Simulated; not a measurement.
**YTl: strain and displacement**

```
CELL_PARAMETERS angstrom
3.77760 0.00000 0.00000
0.00000 3.77760 0.00000
0.00000 0.00000 3.77760
ATOMIC_POSITIONS crystal
Y 0.50000 0.50000 0.50000
Tl 0.00000 0.00000 0.00000
```

Atom numbers follow the list: Y1, Tl2.

Structure from Materials Project entry mp-11575 (possibly hypothetical), not relaxed further.

Spin–orbit coupling is left out, though it moves levels of the heavy atoms by tenths of an eV or more.

Computed with DFT, r2SCAN, all-electron PAW with datasets made for the crystal, scalar-relativistic.

Numerical set-up: a Γ-centred 11×11×11 k mesh, Fermi–Dirac smearing of 0.08 eV, cutoff 260 eV (chosen by the program for this cell), no spin polarisation.

The unchanged cell is at 0.11 GPa.

In a metal, stresses and small energies carry noise from the k mesh.

x, y and z are the Cartesian axes of the cell as listed; fractional coordinates follow a strain, and an engineering shear is twice the off-diagonal strain component.

One change gave: energy change +9 meV/atom; stress change (xx, yy, zz, yz, xz, xy) 0.25, 0.25, 0.25, 1.29, 1.29, 1.29 GPa, compression positive. Which change was it?
A. equal xy, yz and zx engineering shear strains of -1 %
B. atom 1 (Y) moved by (0.0849, 0.0849, 0.0000) Å
C. equal xy, yz and zx engineering shear strains of -3 %

C. For equal xy, yz and zx engineering shear strains of -1 %: energy change under 1 meV/atom; stress change (xx, yy, zz, yz, xz, xy) 0.03, 0.03, 0.03, 0.37, 0.37, 0.37 GPa, compression positive. For atom 1 (Y) moved by (0.0849, 0.0849, 0.0000) Å: energy change +8 meV/atom; stress change (xx, yy, zz, yz, xz, xy) 0.16, 0.16, 0.23, 0.00, 0.00, 0.20 GPa, compression positive; change of the force on Y1 (-0.194, -0.194, 0.000) eV/Å.

What force constant does this one finite step give for Y1 along its displacement (all its periodic images move with it)?

k = −ΔF·u/|u|² = 2.28 eV/Å², so the force pulls the atom back.

Timing: 4 timed runs behind this (inputs of 2 atoms) needed 28 to 58 s of wall time each, on one thread (processor not recorded). The program was a development build.
